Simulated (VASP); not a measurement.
A run of VASP 6.6.1 is set up as follows.

File INCAR:

```
PREC = Accurate ; ENCUT = 520
EDIFF = 1E-6 ; ISMEAR = 1
SIGMA = 0.15 ; LREAL = False
LASPH = True ; NELM = 60
ALGO = Normal ; ISIF = 2
LWAVE = False ; LCHARG = True
GGA = PE ; LELF = True
LVHAR = True ; NBANDS = 26
```

KPOINTS

```
Automatic mesh
0
Gamma
  6 6 6
```

The input POSCAR:

```
SrOsO3
1.0
    3.9246798065      0.0000000000      0.0000000000
    0.0000000000      3.9246798065      0.0000000000
    0.0000000000      0.0000000000      3.9246798065
Sr Os O
1 1 3
Direct
    0.0000000000      0.0000000000      0.0000000000
    0.5000000000      0.5000000000      0.5000000000
    0.5000000000      0.5000000000      0.0000000000
    0.5000000000      0.0000000000      0.5000000000
    0.0000000000      0.5000000000      0.5000000000
```

Potentials or basis: VASP PAW PBE potentials, release 64 (Sr_sv, Os, O).

The run is started by

```sh
$ cat potpaw_PBE.64/Sr_sv/POTCAR potpaw_PBE.64/Os/POTCAR potpaw_PBE.64/O/POTCAR > POTCAR
$ mpirun -np 1 vasp_std > vasp.out
```

Question: What does it give for the band gap on the k mesh?

Answer: None (metal or under the smearing width).

Question: What does it give for the pressure?

Answer: 10.5 GPa.

Spin-orbit coupling is left out, which matters for the levels of Os.

The PBE single point behind this (5 atoms in its input) took 33 s (wall time) on one MPI rank of Intel Xeon Platinum 8259CL (Skylake/Cascade Lake). The host was shared with other jobs, which can slow a run.
